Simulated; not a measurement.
**Sr₂HN: a line through a two-coordinate scan**

Aim: follow the energy of Sr2HN (R-3m, No. 166; 4 atoms in the cell) along one coordinate, shift of Sr1 along [0 0 1], with the other held at c/a of the conventional cell at fixed volume = 5.634.

Program: an electronic-structure code. Level of theory: DFT PBE, scalar-relativistic, plane waves, PAW. These are calculated values, not measurements.

16 further runs of the same task are left out: 16 set aside as unsound or not needed.

## Step 1: The system as given

Symmetry: R-3m, No. 166, trigonal system. The conventional cell has a = 3.819 Å, b = 3.819 Å, c = 19.040 Å, α = 90.00°, β = 90.00°, γ = 120.00°. Sr (site symmetry 3m) has 3 N at 2.59 Å and 3 H at 2.85 Å as nearest neighbours. H (site symmetry -3m) has 6 Sr at 2.85 Å as nearest neighbours. N (site symmetry -3m) is surrounded by 6 Sr at 2.59 Å.

Coordinates:

```cif
data_structure
_symmetry_space_group_name_H-M 'P 1'
_symmetry_Int_Tables_number 1
_cell_length_a 6.7189
_cell_length_b 6.7189
_cell_length_c 6.7189
_cell_angle_alpha 33.020
_cell_angle_beta 33.020
_cell_angle_gamma 33.020
_cell_volume 80.16
loop_
_atom_site_label
_atom_site_type_symbol
_atom_site_fract_x
_atom_site_fract_y
_atom_site_fract_z
_atom_site_occupancy
Sr1 Sr 0.76155 0.76155 0.76155 1
Sr2 Sr 0.23845 0.23845 0.23845 1
H1 H 0.00000 0.00000 0.00000 1
N1 N 0.50000 0.50000 0.50000 1
```

It goes back to an entry of the Materials Project, which need not be the stable form.

It is the result of an earlier relaxation at this level (volume 20.04 Å³/atom; gap on the mesh: 1.91 eV).

## Step 2: The scan

Atoms count from 1 in the order of the input.

The energy is mapped over a free internal coordinate and the cell.

The axes are (1) shift of Sr1 along [0 0 1], its symmetry partners moved as symmetry demands (measured in the relaxed cell): 7 values from −0.311 Å; (2) c/a of the conventional cell at fixed volume: 7 values from 4.338 to 5.634.

Nothing else is relaxed (all other coordinates fixed). Energies count from the relaxed crystal. Points are written as (first, second).

## Step 3: Point (−0.311 Å, 5.634)

File input.yaml:

```yaml
crystal:
  lattice:
    - [1.8331684112, 1.0583802757, 6.8856249748]
    - [-1.8331684112, 1.0583802757, 6.8856249748]
    - [0.0, -2.1167605513, 6.8856249748]
  atoms:
    - { symbol: Sr, position: [0.7452205874, 0.7452205874, 0.7452205874] }
    - { symbol: Sr, position: [0.2547794126, 0.2547794126, 0.2547794126] }
    - { symbol: H, position: [0.0, 0.0, 0.0] }
    - { symbol: "N", position: [0.5, 0.5, 0.5] }
basis:
  ecutwfc: 520.0
kpoints:
  mp_grid: { grid: [9, 9, 9] }
hamiltonian:
  xc: pbe
scf:
  occupations: { method: gaussian, width: 0.05 }
output:
  forces: true
  stress: true
  eigenvalues: true
```

Command:

```bash
dft run input.yaml --threads 1 --pin off --max-ram 2048MiB --backend cpu --events-out ev --progress --plain --runs-dir out
```

What it wrote, cut to the lines that bear on the results:

```text
Warning: RAYON_NUM_THREADS=1 ignored (pool sized by the plan → 1); use --threads N
[...]
Pseudopotentials: kind: paw
Pseudopotential: Sr, paw, valence charge 10, recommended cutoff 420 eV (normal), Sr.paw
Pseudopotential: H, paw, valence charge 1, recommended cutoff 420 eV (normal), H.paw
Pseudopotential: N, paw, valence charge 5, recommended cutoff 420 eV (normal), N.paw
Functional definition: PBE
[...]
Crystal: 4 atoms, lattice volume = 80.156 Å³
Basis set: ecut = 520 eV, 2173 PW (Γ), FFT grids on a1−a3, a2−a3, a3, exchange–correlation on 60×60×108 points (8 copies of the dense FFT grid, shifted against one another)
Bands: 17, of which v1, the nominal top of the filled ones, is band 13 counted from 1 (12 counted from 0)
Symmetry: 12 space group operations
Space group: R-3m (ITA 166), of the structure as read, at distance tolerance 4.3e-5 Å
k-points: 85 of 729
[...]
SCF iter   1: F=—  HF=-7488.987265 eV  |F-HF|=—  |Δ(HF+E_count)|=         —  Δρ=9.13e-3  dr2=1.69e-1  ethr=1.77e-3  ⟨swp⟩=10.5  Hψ=10590  notcnv=0
[...]
SCF iter   7: F=-7488.972315 eV  HF=-7488.972315 eV  |F-HF|=5.82e-9  |Δ(HF+E_count)|=   2.60e-7  Δρ=4.67e-6  dr2=3.71e-8  ethr=3.85e-10  ⟨swp⟩=6.1  Hψ=8498  notcnv=0
[...]
SCF converged after 7 iterations
Free energy (F): -7488.972315 eV
[...]
E sigma→0 (E₀):  -7488.970215 eV
Entropy (-TS):   -0.004200 eV (-1.050 meV/atom)
Fermi energy:    8.076031 eV
[...]
--- Forces (eV/Å), atoms counted from 1 ---
  atom   1  Sr     0.00000000     0.00000000     3.39779691
  atom   2  Sr    -0.00000000    -0.00000000    -3.39779691
  atom   3  H      0.00000000     0.00000000     0.00000000
  atom   4  N      0.00000000    -0.00000000    -0.00000000
[...]
--- Stress (GPa, compression-positive) ---
        3.790313       0.000000      -0.000000
        0.000000       3.790313      -0.000000
       -0.000000      -0.000000     -18.295568
  P = ⅓ Tr σ = -3.5716 GPa (-35.716 kbar)
--- Band table (eV; the first three rows and the last of 85) ---
  k-point 0: bands = ["-27.4461", "-27.4052", "-9.7690", "-9.2090", "-9.2090", "-9.2071", "-9.1732", "-9.1732", "-3.3236", "2.3802", "5.5679", "8.0695", "8.0695", "9.7763", "9.9900", "11.5443", "11.5443"]
[...]
```

Wall time 7.8 s (1 thread of Intel Xeon Platinum 8259CL at 2.50GHz (Skylake/Cascade Lake), shared host); peak memory 0.48 GiB.

On the map this point reads 448 meV/atom.

## Step 4: Grid point (−0.207 Å, 5.634)

input.yaml, as its differences from that of step 3:

```diff
@@ -6,4 +6,4 @@
   atoms:
-    - { symbol: Sr, position: [0.7452205874, 0.7452205874, 0.7452205874] }
-    - { symbol: Sr, position: [0.2547794126, 0.2547794126, 0.2547794126] }
+    - { symbol: Sr, position: [0.7506668865, 0.7506668865, 0.7506668865] }
+    - { symbol: Sr, position: [0.2493331135, 0.2493331135, 0.2493331135] }
     - { symbol: H, position: [0.0, 0.0, 0.0] }
@@ -22 +22,5 @@
   eigenvalues: true
+  write_density: true
+  write_potential: true
+  elf: true
+  volumetric_format: npy
```

Command:

```bash
dft run input.yaml --threads 1 --pin off --max-ram 2048MiB --backend cpu --events-out ev --progress --plain --runs-dir out
```

What it wrote, cut to the lines that bear on the results:

```text
[...]
SCF converged after 8 iterations
Free energy (F): -7489.683858 eV
[...]
E sigma→0 (E₀):  -7489.683020 eV
Entropy (-TS):   -0.001677 eV (-0.419 meV/atom)
Fermi energy:    7.992932 eV
[...]
--- Forces (eV/Å), atoms counted from 1 ---
  atom   1  Sr     0.00000000     0.00000000     2.92878861
  atom   2  Sr    -0.00000000    -0.00000000    -2.92878861
  atom   3  H     -0.00000000     0.00000000     0.00000000
  atom   4  N     -0.00000000     0.00000000     0.00000000
[...]
--- Stress (GPa, compression-positive) ---
        3.200172       0.000000      -0.000000
        0.000000       3.200172      -0.000000
       -0.000000      -0.000000     -17.250808
  P = ⅓ Tr σ = -3.6168 GPa (-36.168 kbar)
--- Band table (eV; the first three rows and the last of 85) ---
  k-point 0: bands = ["-27.2535", "-27.2194", "-9.6022", "-9.0520", "-9.0162", "-9.0162", "-8.9892", "-8.9892", "-3.2335", "2.5556", "5.5633", "7.9269", "7.9269", "9.9915", "10.2222", "11.7338", "11.7338"]
[...]
```

Wall time 11 s (1 thread of Intel Xeon Platinum 8259CL at 2.50GHz (Skylake/Cascade Lake), shared host); peak memory 0.48 GiB.

The maps below are laid out on this run's own conventional cell (a, b, c = 3.666, 3.666, 20.657 Å).

Density in a lattice plane of the grid's cell (edges 3.67 and 20.66 Å, at 0.000 of the third edge), which holds Sr and H and N.

Ten even steps from ' ' (0.03 e/Å³) to '@' (3.52 e/Å³):
```
            
            
            
..          
--**      **
..          
            
            
            
@@==      ==
            
            
            
..          
--**      **
..          
            
            
            
++          
```
Columns run along the first of these edges and rows up along the second, over one cell in 6 and 20 even steps from the bottom left corner. Atoms in the plane (fractional): Sr at (1.00, 0.75), Sr at (1.00, 0.25), H at (0.00, 0.00), N at (1.00, 0.50).

ELF in the same plane.

Values, 12 rows by 6 columns:
```
0.05 0.03 0.27 0.55 0.26 0.03
0.03 0.11 0.54 0.70 0.54 0.11
0.00 0.85 0.27 0.05 0.26 0.84
0.03 0.05 0.38 0.68 0.38 0.05
0.36 0.09 0.26 0.65 0.27 0.10
0.01 0.84 0.55 0.07 0.55 0.84
0.36 0.10 0.27 0.65 0.26 0.09
0.03 0.05 0.38 0.68 0.38 0.05
0.00 0.84 0.26 0.05 0.27 0.85
0.03 0.11 0.54 0.70 0.54 0.11
0.05 0.03 0.26 0.55 0.27 0.03
1.00 1.00 0.40 0.04 0.40 1.00
```
Columns run along the first of these edges and rows up along the second, over one cell in 6 and 12 even steps from the bottom left corner. Atoms in the plane (fractional): Sr at (1.00, 0.75), Sr at (1.00, 0.25), H at (0.00, 0.00), N at (1.00, 0.50).

Both are smooth fields of the valence electrons: close to the nuclei they are not physical.

Outside the cores ELF peaks at 1.00 at H; 0.84 in the shell around N, 0.7 Å from N.

Energy on the map's scale: 270 meV/atom.

## Step 5: Point (−0.104 Å, 5.634)

File input.yaml:

```yaml
crystal:
  lattice:
    - [1.8331684112, 1.0583802757, 6.8856249748]
    - [-1.8331684112, 1.0583802757, 6.8856249748]
    - [0.0, -2.1167605513, 6.8856249748]
  atoms:
    - { symbol: Sr, position: [0.7561079337, 0.7561079337, 0.7561079337] }
    - { symbol: Sr, position: [0.2438920663, 0.2438920663, 0.2438920663] }
    - { symbol: H, position: [0.0, 0.0, 0.0] }
    - { symbol: "N", position: [0.5, 0.5, 0.5] }
basis:
  ecutwfc: 520.0
kpoints:
  mp_grid: { grid: [9, 9, 9] }
hamiltonian:
  xc: pbe
scf:
  occupations: { method: gaussian, width: 0.05 }
output:
  forces: true
  stress: true
  eigenvalues: true
```

Command:

```bash
dft run input.yaml --threads 1 --pin off --max-ram 2048MiB --backend cpu --events-out ev --progress --plain --runs-dir out
```

What it wrote, cut to the lines that bear on the results:

```text
Warning: RAYON_NUM_THREADS=1 ignored (pool sized by the plan → 1); use --threads N
[...]
[... 5 set-up lines as earlier in the session ...]
[...]
Crystal: 4 atoms, lattice volume = 80.156 Å³
Basis set: ecut = 520 eV, 2173 PW (Γ), FFT grids on a1−a3, a2−a3, a3, exchange–correlation on 60×60×108 points (8 copies of the dense FFT grid, shifted against one another)
Bands: 17, of which v1, the nominal top of the filled ones, is band 13 counted from 1 (12 counted from 0)
[... 2 set-up lines as earlier in the session ...]
k-points: 85 of 729
[...]
SCF iter   7: F=-7490.247997 eV  HF=-7490.247997 eV  |F-HF|=3.93e-9  |Δ(HF+E_count)|=   3.08e-7  Δρ=3.15e-6  dr2=7.52e-9  ethr=3.85e-10  ⟨swp⟩=6.7  Hψ=8640  notcnv=0
[...]
SCF converged after 7 iterations
Free energy (F): -7490.247997 eV
[...]
E sigma→0 (E₀):  -7490.247997 eV
Fermi energy:    7.922109 eV
[...]
--- Forces (eV/Å), atoms counted from 1 ---
  atom   1  Sr     0.00000000     0.00000000     1.99561035
  atom   2  Sr    -0.00000000    -0.00000000    -1.99561035
  atom   3  H      0.00000000     0.00000000     0.00000000
  atom   4  N     -0.00000000     0.00000000    -0.00000000
[...]
--- Stress (GPa, compression-positive) ---
        2.835967       0.000000      -0.000000
        0.000000       2.835967      -0.000000
       -0.000000      -0.000000     -13.046387
  P = ⅓ Tr σ = -2.4582 GPa (-24.582 kbar)
--- Band table (eV; the first three rows and the last of 85) ---
  k-point 0: bands = ["-27.0799", "-27.0397", "-9.5115", "-8.8930", "-8.8439", "-8.8439", "-8.8145", "-8.8145", "-3.3259", "2.8378", "5.4579", "7.5577", "7.5577", "10.1007", "10.5601", "11.8640", "11.8640"]
[...]
```

Run time: 8.6 s. Hardware: 1 thread of Intel Xeon Platinum 8259CL at 2.50GHz (Skylake/Cascade Lake), shared host; peak memory 0.48 GiB.

That is 129 meV/atom from the zero.

## Step 6: The run at (0.000 Å, 5.634)

input.yaml, as its differences from that of step 5:

```diff
@@ -6,4 +6,4 @@
   atoms:
-    - { symbol: Sr, position: [0.7561079337, 0.7561079337, 0.7561079337] }
-    - { symbol: Sr, position: [0.2438920663, 0.2438920663, 0.2438920663] }
+    - { symbol: Sr, position: [0.7615542329, 0.7615542329, 0.7615542329] }
+    - { symbol: Sr, position: [0.2384457671, 0.2384457671, 0.2384457671] }
     - { symbol: H, position: [0.0, 0.0, 0.0] }
```

Command:

```bash
dft run input.yaml --threads 1 --pin off --max-ram 2048MiB --backend cpu --events-out ev --progress --plain --runs-dir out
```

What it wrote, cut to the lines that bear on the results:

```text
[...]
SCF converged after 7 iterations
Free energy (F): -7490.557764 eV
[...]
E sigma→0 (E₀):  -7490.557764 eV
Fermi energy:    7.808949 eV
[...]
--- Forces (eV/Å), atoms counted from 1 ---
  atom   1  Sr     0.00000000     0.00000000     0.71293752
  atom   2  Sr    -0.00000000    -0.00000000    -0.71293752
  atom   3  H      0.00000000    -0.00000000     0.00000000
  atom   4  N     -0.00000000     0.00000000     0.00000000
[...]
--- Stress (GPa, compression-positive) ---
        3.413111       0.000000      -0.000000
        0.000000       3.413111      -0.000000
       -0.000000      -0.000000      -7.398743
  P = ⅓ Tr σ = -0.1908 GPa (-1.908 kbar)
--- Band table (eV; the first three rows and the last of 85) ---
  k-point 0: bands = ["-26.9715", "-26.9088", "-9.5413", "-8.7689", "-8.7374", "-8.7374", "-8.6922", "-8.6922", "-3.5113", "3.1695", "5.2578", "7.0453", "7.0453", "10.2761", "10.7975", "11.8823", "11.8823"]
[...]
```

It took 8.4 s on 1 thread of Intel Xeon Platinum 8259CL at 2.50GHz (Skylake/Cascade Lake), shared host; peak memory 0.48 GiB.

Energy on the map's scale: 52 meV/atom.

## Step 7: Point (0.104 Å, 5.634)

input.yaml, as its differences from that of step 6:

```diff
@@ -6,4 +6,4 @@
   atoms:
-    - { symbol: Sr, position: [0.7615542329, 0.7615542329, 0.7615542329] }
-    - { symbol: Sr, position: [0.2384457671, 0.2384457671, 0.2384457671] }
+    - { symbol: Sr, position: [0.7670005321, 0.7670005321, 0.7670005321] }
+    - { symbol: Sr, position: [0.2329994679, 0.2329994679, 0.2329994679] }
     - { symbol: H, position: [0.0, 0.0, 0.0] }
```

Command:

```bash
dft run input.yaml --threads 1 --pin off --max-ram 2048MiB --backend cpu --events-out ev --progress --plain --runs-dir out
```

What it wrote, cut to the lines that bear on the results:

```text
Warning: RAYON_NUM_THREADS=1 ignored (pool sized by the plan → 1); use --threads N
[...]
[... 5 set-up lines as earlier in the session ...]
[...]
Crystal: 4 atoms, lattice volume = 80.156 Å³
Basis set: ecut = 520 eV, 2173 PW (Γ), FFT grids on a1−a3, a2−a3, a3, exchange–correlation on 60×60×108 points (8 copies of the dense FFT grid, shifted against one another)
Bands: 17, of which v1, the nominal top of the filled ones, is band 13 counted from 1 (12 counted from 0)
[... 2 set-up lines as earlier in the session ...]
k-points: 85 of 729
[...]
SCF iter   6: F=-7490.551239 eV  HF=-7490.551240 eV  |F-HF|=3.32e-8  |Δ(HF+E_count)|=   4.45e-7  Δρ=1.12e-5  dr2=8.54e-8  ethr=3.85e-10  ⟨swp⟩=5.5  Hψ=8003  notcnv=0
[...]
SCF converged after 6 iterations
Free energy (F): -7490.551239 eV
[...]
E sigma→0 (E₀):  -7490.551239 eV
Fermi energy:    7.690334 eV
[...]
--- Forces (eV/Å), atoms counted from 1 ---
  atom   1  Sr    -0.00000000    -0.00000000    -0.80200198
  atom   2  Sr     0.00000000     0.00000000     0.80200198
  atom   3  H     -0.00000000    -0.00000000     0.00000000
  atom   4  N     -0.00000000     0.00000000     0.00000000
[...]
--- Stress (GPa, compression-positive) ---
        5.293534       0.000000       0.000000
        0.000000       5.293534      -0.000000
        0.000000      -0.000000      -1.372442
  P = ⅓ Tr σ = 3.0715 GPa (30.715 kbar)
--- Band table (eV; the first three rows and the last of 85) ---
  k-point 0: bands = ["-26.9544", "-26.8452", "-9.7023", "-8.7231", "-8.7231", "-8.6964", "-8.6420", "-8.6420", "-3.7400", "3.5095", "4.9804", "6.4499", "6.4499", "10.4819", "10.9477", "11.7471", "11.7471"]
[...]
```

It took 7.5 s on 1 thread of Intel Xeon Platinum 8259CL at 2.50GHz (Skylake/Cascade Lake), shared host; peak memory 0.49 GiB.

That is 53 meV/atom from the zero.

[end of part 1 of 2]
